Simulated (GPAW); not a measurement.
The system is DyN.

```
CELL_PARAMETERS angstrom
0.00000 2.45250 2.45250
2.45250 0.00000 2.45250
2.45250 2.45250 0.00000
ATOMIC_POSITIONS crystal
Dy 0.00000 0.00000 0.00000
N 0.50000 0.50000 0.50000
```

Base run:

| Property | Result |
| --- | --- |
| Program | GPAW 26.7.0 |
| Functional | PBE |
| Potentials or basis | GPAW PAW data sets (gpaw-data 1.2.1) |
| Cutoff | 800 eV |
| Basis | pw |
| k mesh | 9 × 9 × 9 |
| Occupations | gaussian, width 0.03 eV |
| Spin | collinear spin, ferromagnetic start |
| Starting moments | [5.0, 0.0] μB |

Its results: pressure -2.8 GPa; net moment 5.02 μB per cell; site moments Dy +4.87; N +0.04 μB.

Question: The run is repeated on the same cell with these changes: occupations from gaussian, width 0.03 eV to fermi-dirac, width 0.05 eV. What comes out?

Answer: Pressure -2.3 GPa; net moment 5.02 μB per cell; site moments Dy +4.87; N +0.04 μB.

Caveats: one-centre terms of the f shell are cut off; the magnetic or orbital state may not be the lowest.

Wall times with 2 atoms in the input: PBE single point, 76 s; PBE band structure, 2.4 min. They ran on one thread of Arm Neoverse V2. This isn't a like-for-like benchmark. The hosts were shared with other jobs.
